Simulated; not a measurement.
Crystal: CuNiO2.

```
CELL_PARAMETERS angstrom
2.74639 -1.43237 0.00000
2.74639 1.43237 0.00000
-2.72488 0.00000 5.00280
ATOMIC_POSITIONS crystal
Cu 0.00000 0.00000 0.00000
Ni 0.00000 0.00000 0.50000
O 0.42908 0.42908 0.73130
O 0.57092 0.57092 0.26870
```

The cell comes from a database or a generator and needn't be the stable form of this composition.

| Item | Value |
| --- | --- |
| Program | unnamed code |
| Task | single point |
| Functional | PBEsol |
| Potentials or basis | all-electron LAPW, scalar-relativistic |
| Cutoff | 419 eV (chosen from the basis error) |
| Basis error allowed | 0.001 eV/atom |
| k mesh | 11 × 11 × 6 |
| Occupations | fermi-dirac, width 0.05 eV |
| Spin | collinear spin, ferromagnetic start |
| Starting moments | [0.6, 1.0, 0.0, 0.0] μB |

On this cell: pressure -10.8 GPa; largest force 0.487 eV/Å; net moment 1.01 μB per cell; site moments Cu -0.34; Ni +1.26; O +0.04 μB; band gap on the k mesh none (metal or under the smearing width).

The same run follows on a disturbed copy (atoms moved at random, drawn with an rms of 0.05 Å):

```xyz
4
Lattice="2.7464 -1.4324 0.0000 2.7464 1.4324 0.0000 -2.7249 0.0000 5.0028" Properties=species:S:1:pos:R:3 pbc="T T T"
Cu    0.0068   -0.0388   -0.0004
Ni   -1.3381    0.0090    2.5103
O     0.3905   -0.0141    3.7036
O     2.3936   -0.0251    1.3326
```

**Question.** What changes?

**Answer.** The energy (extrapolated to zero smearing) moves by +11.8 meV/atom; pressure -10.4 GPa; largest force 0.812 eV/Å; net moment 1.01 μB per cell; site moments Cu -0.36; Ni +1.28; O +0.03, +0.04 μB; band gap on the k mesh none (metal or under the smearing width).

Forces in eV/Å, atoms in the order of the input:
```
Cu  -0.030  0.217  0.197
Ni  -0.077 -0.144 -0.015
O   -0.238 -0.074 -0.773
O    0.345  0.001  0.591
```

Stress tensor (GPa, compression positive):
```
-10.65  -0.08  -0.60
 -0.08 -10.05   0.06
 -0.60   0.06 -10.56
```

Caveats: semilocal functionals often make such compounds metallic where correlation or magnetic order opens a gap, which also shifts bond lengths; the starting moments weren't kept.

Of two timed runs behind this (PBEsol single point; inputs of 4 atoms), the shorter needed 2 min of wall time and the longer 6.7 min, on 4 threads of Arm Neoverse V2. Launch command: `dft run input.yaml --threads 4 --pin off --max-ram 12288MiB --backend cpu --events-out ev --progress --plain --runs-dir out`. The hosts were shared with other jobs. The program was a development build.
